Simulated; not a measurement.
One atom moved along a line in ZrO$_{2}$

Theory: DFT r2SCAN, scalar-relativistic, plane waves, PAW. Settings: plane waves to 500 eV, k-mesh 6×6×6 (Γ-centred), Gaussian smearing 0.05 eV. No spin polarisation. Energies are free energies at this smearing, counted from the undisturbed cell; pressure is positive in compression.

The undisturbed cell (relaxed at this level; this fluorite-type form isn't the usual structure):

```
CELL_PARAMETERS angstrom
5.08944 0.00000 0.00000
0.00000 -5.08944 0.00000
0.00000 0.00000 -5.08944
ATOMIC_POSITIONS crystal
Zr 0.00000 0.00000 0.00000
Zr 0.50000 0.50000 0.00000
Zr 0.50000 0.00000 0.50000
Zr 0.00000 0.50000 0.50000
O 0.25000 0.25000 0.25000
O 0.75000 0.75000 0.25000
O 0.75000 0.25000 0.75000
O 0.25000 0.75000 0.75000
O 0.75000 0.75000 0.75000
O 0.25000 0.25000 0.75000
O 0.25000 0.75000 0.25000
O 0.75000 0.25000 0.25000
```

Atom 1 (Zr) is moved by x along the Cartesian unit vector (-0.707, 0.707, 0.000); the cell and all other atoms stay fixed.

```csv
x (Å),ΔE (meV/cell)
-0.2000,316.3
-0.1200,109.3
0.0000,0.0
0.0800,47.9
0.1600,197.9
```

**Question.** Predict the gap on the mesh (eV) at each point.

**Answer.**
```
  x (Å) gap on the mesh (eV)
-0.2000                  3.60
-0.1200                  3.77
 0.0000                  3.89
 0.0800                  3.83
 0.1600                  3.69
```

Run times: 5 of the runs behind this (r2SCAN single point; inputs of 12 atoms) took 26 s to 2.8 min of wall time each (median 2.6 min), on 1 to 2 threads of Intel Xeon at 2.5 GHz (Skylake/Cascade Lake). Launch command of the longest: `dft run input.yaml --threads 1 --pin off --max-ram 2560MiB --backend cpu --events-out ev --progress --plain --runs-dir out`. The hosts were shared, and the program was a development build.
